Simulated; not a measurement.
Runs of the program on CsI. The structure is cubic, space group Pm-3m (No. 221). Conventional cell: a = 4.567 Å, b = 4.567 Å, c = 4.567 Å, α = 90.00°, β = 90.00°, γ = 90.00°. Cs (site symmetry m-3m) is surrounded by 8 I at 3.95 Å. Around I (site symmetry m-3m) lie 8 Cs at 3.95 Å.

```tsv
task	level	spin	cell	k mesh	points for each segment of the path	gap on the mesh (eV)	pressure (GPa)
band structure	PBEsol	off	as given	6 × 6 × 6	14	3.72	-0.5
relaxation of cell and atoms	PBEsol	off	relaxed	6 × 6 × 6	-	(b)	0.0
band structure	PBE	off	as given	6 × 6 × 6	14	3.89	0.8
band structure	LDA	SOC, no magnetisation	as given	5 × 5 × 5	14	3.28	(a)
band structure	PBE	SOC, no magnetisation	as given	5 × 5 × 5	14	3.64	0.8
```

Alike in all rows: potentials or basis built-in PAW; cutoff (eV) 420; smearing fermi-dirac 0.05 eV.

Question: Estimate the missing entries.

Answer: (a) -1.4; (b) 3.85.

Caveats: spin-orbit coupling is left out, which moves the levels of the heavy elements (some runs); the PAW data sets come from PBE, with cores solved anew for the run's functional, which leaves a small shift of forces and pressure (some runs); the plane-wave basis is chosen anew once the cell has moved, so the energies of steps on either side of that aren't comparable (some runs).

A k mesh can miss the band edges, and rows without SOC leave out spin-orbit coupling on Cs, I.

Wall time of the runs with 2 atoms in the input: PBE band structure, 2.4 s; PBEsol band structure, 2.7 s; PBEsol cell relaxation, 4.1 s; PBE band structure with spin-orbit coupling, 13 s; LDA band structure with spin-orbit coupling, 14 s. They ran on 2 threads of AMD EPYC 7R13 (Zen 3). The times give a sense of scale, and aren't a controlled comparison. The hosts were shared, and the program was a development build.
